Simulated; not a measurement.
Input and command of a plane-wave DFT calculation:

```yaml
crystal:
  lattice:
    - [4.9969625124, 0.0, 0.0]
    - [-2.4984812562, 4.3274964775, 0.0]
    - [0.0, 0.0, 7.9506344398]
  atoms:
    - { symbol: Sr, position: [-0.0223206612, -0.016339858, 0.75] }
    - { symbol: Sr, position: [0.0, 0.0, 0.25] }
    - { symbol: In, position: [0.3333333333, 0.6666666667, 0.9541848931] }
    - { symbol: In, position: [0.6666666667, 0.3333333333, 0.4541848931] }
    - { symbol: In, position: [0.3333333333, 0.6666666667, 0.5458151069] }
    - { symbol: In, position: [0.6666666667, 0.3333333333, 0.0458151069] }
basis:
  ecutwfc: 420
kpoints:
  mp_grid: { grid: [12, 12, 6] }
hamiltonian:
  xc: pbesol
scf:
  occupations: { method: gaussian, width: 0.15 }
output:
  forces: true
  stress: true
  eigenvalues: true
```

```bash
dft run input.yaml --threads 1 --pin off --max-ram 2560MiB --backend cpu --events-out ev --progress --plain --runs-dir out
```

Processor: Arm Neoverse V2, 1 thread, on a host shared with other jobs.

Problem. How long does it run, and how much memory does it take?

Solution. About 2.5 min on 1 thread of Arm Neoverse V2, on a shared host, peak memory 1.5 GiB. It solves 44 bands at 296 k points (the mesh reduced by the symmetry that the task leaves, which can be less than the crystal's) with about 3393 plane waves, in 7 SCF iterations.
